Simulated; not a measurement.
# NiS (Millerite): equation of state with PBEsol

NiS (Millerite):

```
CELL_PARAMETERS angstrom
4.80950 2.77677 1.04997
-4.80950 2.77677 1.04997
0.00000 -5.55353 1.04997
ATOMIC_POSITIONS crystal
Ni 0.26362 0.00019 0.00019
Ni 0.00019 0.00019 0.26362
Ni 0.00019 0.26362 0.00019
S 0.39160 0.72880 0.72880
S 0.72880 0.72880 0.39160
S 0.72880 0.39160 0.72880
```

| Quantity | Value |
| --- | --- |
| Program | unnamed code |
| Task | equation of state |
| Functional | PBEsol |
| Potentials or basis | all-electron LAPW, scalar-relativistic |
| Basis error allowed | 0.001 eV/atom |
| k mesh | 9 × 9 × 9 |
| Occupations | fermi-dirac, width 0.05 eV |
| Spin | collinear spin, ferromagnetic start |
| Starting moments | [1.0, 1.0, 1.0, 0.0, 0.0, 0.0] μB |

* Equilibrium volume: 13.22 Å³/atom (rough: see the caveat)
* Bulk modulus at fixed shape and positions: 155 GPa (rough)

Energy against volume, from the lowest point:
```
volume (Å³/atom)  energy (meV/atom)
          13.181               0.00
          13.461               1.93
          13.742               9.08
          14.022              20.81
          14.303              36.61
          14.583              56.00
          14.863              78.55
```

All runs of the series together: 17 min on 4 threads of Intel(R) Xeon(R) Platinum 8259CL CPU @ 2.50GHz (Skylake/Cascade Lake), on a shared host.

Caveat: the minimum lies near or beyond the end of the volumes run; the cell was scaled at fixed shape and fractional positions, which overstates the stiffness of a crystal with free parameters, most of all of layers and chains; the starting moments weren't kept.
